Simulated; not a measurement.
A plane-wave DFT run (scalar-relativistic PAW potentials unless the input names others): input and command.

```yaml
crystal:
  lattice:
    - [0.0, 2.5148403293, 2.5148403293]
    - [2.5148403293, 0.0, 2.5148403293]
    - [2.5148403293, 2.5148403293, 0.0]
  atoms:
    - { symbol: Mg, position: [0.0, 0.0, 0.0] }
basis:
  ecutwfc: 420
kpoints:
  mp_grid: { grid: [14, 14, 14] }
hamiltonian:
  xc: pbe
scf:
  max_iter: 75
output:
  forces: true
  eigenvalues: true
  stress: true
```

```bash
dft run input.yaml --threads 1 --pin off --max-ram 1331MiB --backend cpu --events-out ev --progress --plain --runs-dir out
```

What will the program do with this input?

The program refuses it, because of no occupation method (scf.occupations: {"method": "gaussian", "width": 0.1} → not typed). With the sound run's settings it is accepted.

Abridged log:
```
Error: YAML parse error: `scf.occupations.method` is required: fixed only where the cell keeps a band gap throughout the run, explicit beside scf.occupations.values (under evaluate: without them), else a smearing such as fermi_dirac (scf.occupations.width is optional; its entry in the input reference gives the default)
```